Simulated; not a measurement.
A crystal relaxed with r2SCAN in a plane-wave code has space group Cmmm (No. 65) and a = 6.380 Å, b = 6.496 Å, c = 2.987 Å.

```
atom  site       x       y       z
  Ta    2a  0.0000  0.0000  0.0000
  Xx    2c  0.5000  0.0000  0.5000
   O    4g  0.6917  0.0000  0.0000
   O    4j  0.5000  0.7014  0.5000
```

With r2SCAN the gap is 2.41 eV and direct, at Γ. With HSE06 the gap is 3.49 eV and direct, at Γ. Meshes: r2SCAN 6×6×8, HSE06 4×4×6. r2SCAN's ε∞ is 4.4, 3.6 and 4.8 along x, y and z.

Task: Which element is Xx?
A. In
B. Al
C. B
D. Tl

Result: B. Xx is Al: TaAlO₄ (Cmmm) from a database structure. Ta is surrounded by 6 O at 1.97–1.99 Å; Al is surrounded by 6 O at 1.93–1.94 Å; O is surrounded by 2 Al at 1.93 Å and 1 Ta at 1.97 Å; O is surrounded by 1 Al at 1.94 Å and 2 Ta at 1.99 Å.

The values are computed, spin-unpolarised, and not measurements.

No spin-orbit coupling is included; it can move band edges with weight on the heavy atoms by tenths of an eV.

The meshes of the hybrids are coarse, so their gaps aren't converged to the digits shown.

Cost: 7 timed runs behind this (inputs of 6 atoms) needed 4.1 s to 2.5 min of wall time each (median 30 s), on 4 threads of AMD EPYC (Zen 3). Of these: r2SCAN single point, 6.7 s; HSE06 single point, 1.8 min. The times give a sense of scale, and aren't a controlled comparison. The hosts were shared, so the times are rough. The program was a development build.
